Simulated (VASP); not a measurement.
Input of a VASP 6.6.1 run:

File INCAR:

```
SYSTEM = SiS2
ALGO     = Normal         ! electronic algorithm
EDIFF    = 1E-7           ! SCF threshold, eV
EDIFFG   = -0.005         ! ionic threshold
ENCUT    = 520            ! plane-wave cutoff, eV
GGA      = PE             ! functional
IBRION   = 2              ! ionic algorithm
ISIF     = 3              ! what is computed and relaxed
ISMEAR   = 0              ! smearing method
LASPH    = .True.         ! aspherical terms in the spheres
LCHARG   = .False.        ! write CHGCAR
LREAL    = .False.        ! projectors in reciprocal space
LWAVE    = .False.        ! write WAVECAR
NELM     = 120            ! most SCF steps
NSW      = 60             ! ionic steps
POTIM    = 0.3            ! step
PREC     = Accurate       ! precision mode
SIGMA    = 0.1            ! smearing width, eV
```

KPOINTS

```
k-points
0
Gamma
  7 7 7
  0 0 0
```

POSCAR

```
SiS2                                    
1.0
   -2.8190967962      2.8190967962      4.3577911724
    2.8190967962     -2.8190967962      4.3577911724
    2.8190967962      2.8190967962     -4.3577911724
  Si              S             
     2     4
Direct
     0.0000000000000000    0.0000000000000000    0.0000000000000000
     0.7500000000000000    0.2500000000000000    0.5000000000000000
     0.3750000000000000    0.3392002563918376    0.4642002563918376
     0.6607997436081624    0.1250000000000000    0.0357997436081624
     0.8750000000000000    0.9107997436081624    0.5357997436081624
     0.0892002563918376    0.6250000000000000    0.9642002563918376
```

Potentials or basis: VASP PAW PBE potentials, release 64 (Si, S).

Run with:

```bash
$ cat potpaw_PBE.64/Si/POTCAR potpaw_PBE.64/S/POTCAR > POTCAR
$ mpirun -np 1 vasp_std > vasp.out
```

(1) Estimate the band gap on the k mesh.

Answers

(1) 3.34 eV, indirect (least direct gap 3.40 eV).

Caveat: the relaxation stopped at its first step, so nothing moved; an odd mesh through Γ misses points on the zone boundary, where band edges often lie.

The PBE cell relaxation behind this (6 atoms in its input) took 67 s of wall time on one MPI rank of Intel Xeon 6975P-C (Granite Rapids). The host was shared with other jobs.
